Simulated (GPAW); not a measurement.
SrB6:

```xyz
7
Lattice="4.1900 0.0000 0.0000 0.0000 4.1900 0.0000 0.0000 0.0000 4.1900" Properties=species:S:1:pos:R:3 pbc="T T T"
Sr    0.0000    0.0000    0.0000
B     2.0950    3.3227    2.0950
B     2.0950    0.8673    2.0950
B     3.3227    2.0950    2.0950
B     0.8673    2.0950    2.0950
B     2.0950    2.0950    3.3227
B     2.0950    2.0950    0.8673
```

Base run:

```yaml
Program: GPAW 26.7.0
Functional: PBE
Potentials_or_basis: GPAW PAW data sets (gpaw-data 1.2.1)
Cutoff: 800 eV
Basis: pw
k_mesh: 6 × 6 × 6
Occupations: fermi-dirac, width 0.05 eV
Spin: no spin polarisation
```

Its results: band gap on the k mesh 0.19 eV, direct.

Task: The run is repeated on the same cell with these changes: functional from PBE to TB-mBJ; potentials or basis from GPAW PAW data sets (gpaw-data 1.2.1) to GPAW PAW data sets for LDA (gpaw-data 1.2.1). What comes out?

Result: Band gap on the k mesh 0.47 eV, direct.

Caveats: a model potential gives levels but no total energy (some runs).

A k mesh can miss the band edges.

Wall times with 7 atoms in the input: PBE single point, 39 s; TB-mBJ single point, 1.8 min. They ran on one thread of Arm Neoverse V2. This isn't a like-for-like benchmark. The hosts were shared with other jobs.
